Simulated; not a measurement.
AlPO4 — ¹⁷O NMR of the central transition

Cell: a Materials Project structure (computed, not necessarily an observed phase), atoms as given.

```cif
data_AlPO4
_symmetry_space_group_name_H-M 'P3_121'
_symmetry_Int_Tables_number 152
_cell_length_a 4.9422
_cell_length_b 4.9422
_cell_length_c 10.9555
_cell_angle_alpha 90.000
_cell_angle_beta 90.000
_cell_angle_gamma 120.000
loop_
_atom_site_label
_atom_site_type_symbol
_atom_site_symmetry_multiplicity
_atom_site_Wyckoff_symbol
_atom_site_fract_x
_atom_site_fract_y
_atom_site_fract_z
Al Al 3 a 0.4656 0.0000 0.3333
P P 3 b 0.4657 0.0000 0.8333
O7 O 6 c 0.2590 0.4151 0.1168
O13 O 6 c 0.4163 0.2936 0.3973
```

One atom of each set is listed.

Method: Kohn–Sham DFT, PBE, plane waves and PAW, scalar-relativistic, 420 eV cutoff, Γ-centred 5×5×2 k-points, Fermi–Dirac smearing 0.02 eV.

¹⁷O has I = 5/2 and Q = -25.58 mb (Pyykkö 2018); at 9.4 T its Larmor frequency is ν₀ = 54.3 MHz. Only the quadrupole interaction is simulated: positions count from each site's isotropic chemical shift, and shift anisotropy, dipolar and J coupling are left out.

**Question.** What does the ¹⁷O spectrum (static powder) show for each site?

**Answer.** 

```csv
site,first shell,C_Q (MHz),η,P_Q (MHz),δ_QIS (ppm),breadth (kHz)
O7,"1 P at 1.52 Å, 1 Al at 1.74 Å, angle 142°",-6.34,0.13,6.36,-82.4,25.8
O13,"1 P at 1.53 Å, 1 Al at 1.73 Å, angle 142°",-6.38,0.17,6.42,-83.9,27.1
```

δ_QIS = −(ν_Q²/30ν₀²)[I(I+1) − 3/4](1 + η²/3) × 10⁶ ppm with ν_Q = 3|C_Q|/[2I(2I−1)]; it falls as 1/B₀² in ppm, and the breadth as 1/B₀ in kHz.

At O7 and O13 V_zz points along the shorter of its two bonds, to P (within 9°) in each case.

At this cell the PBE pressure is 7 GPa, so with PBE the cell would grow if it were relaxed. The entry's cell may itself be off. The largest force is 0.6 eV/Å, so the atoms aren't at the calculated equilibrium and relaxing them would move these values.

A run of the calculation behind this (18 atoms in its input) took 21 s on one thread of Arm Neoverse V2. Command: `dft run input.yaml --threads 1 --pin off --max-ram 2560MiB --backend cpu --events-out ev --progress --plain --runs-dir out`. The host was shared with other jobs. The program was a development build.
